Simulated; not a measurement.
The system is Ti3Nb.

```
Nb Ti
1.0
    -1.97757    1.97757    4.49151
     1.97757   -1.97757    4.49151
     1.97757    1.97757   -4.49151
Nb Ti
1 3
Direct
  0.00000 0.00000 0.00000
  0.50000 0.50000 0.00000
  0.25000 0.75000 0.50000
  0.75000 0.25000 0.50000
```

The cell comes from a database or a generator and needn't be the stable form of this composition.

* Program: an electronic-structure code
* Task: single point
* Functional: PBEsol
* Potentials or basis: all-electron LAPW, scalar-relativistic
* Cutoff: 234 eV (chosen from the basis error)
* Basis error allowed: 0.001 eV/atom
* k mesh: 9 × 9 × 9
* Occupations: fermi-dirac, width 0.05 eV
* Spin: no spin polarisation

On this cell: pressure -5.0 GPa; largest force under 0.003 eV/Å; band gap on the k mesh none (metal or under the smearing width).

The same run follows on a disturbed copy (atoms moved at random, drawn with an rms of 0.05 Å):

```
CELL_PARAMETERS angstrom
-1.97757 1.97757 4.49151
1.97757 -1.97757 4.49151
1.97757 1.97757 -4.49151
ATOMIC_POSITIONS crystal
Nb 0.00233 0.99366 0.99193
Ti 0.50675 0.49713 0.00225
Ti 0.25740 0.74508 0.50036
Ti 0.74193 0.24022 0.48388
```

Q: What does the disturbed cell give?

A: The energy (extrapolated to zero smearing) moves by +2.7 meV/atom; pressure -5.0 GPa; largest force 0.306 eV/Å; band gap on the k mesh none (metal or under the smearing width).

Forces on the atoms (eV/Å):
```
Nb   0.099  0.093 -0.034
Ti  -0.118 -0.148  0.021
Ti  -0.051 -0.242 -0.014
Ti   0.070  0.297  0.027
```

Stress tensor (GPa, compression positive):
```
-4.83  0.02  0.02
 0.02 -4.84 -0.06
 0.02 -0.06 -5.29
```

Timing: of two timed runs behind this (PBEsol single point; inputs of 4 atoms), the shorter took 34 s of wall time and the longer 4.8 min, on 2 threads of Arm Neoverse V1. Launch command: `dft run input.yaml --threads 2 --pin off --max-ram 8192MiB --backend cpu --events-out ev --progress --plain --runs-dir out`. The hosts were shared, so the times are rough. The program was a development build.
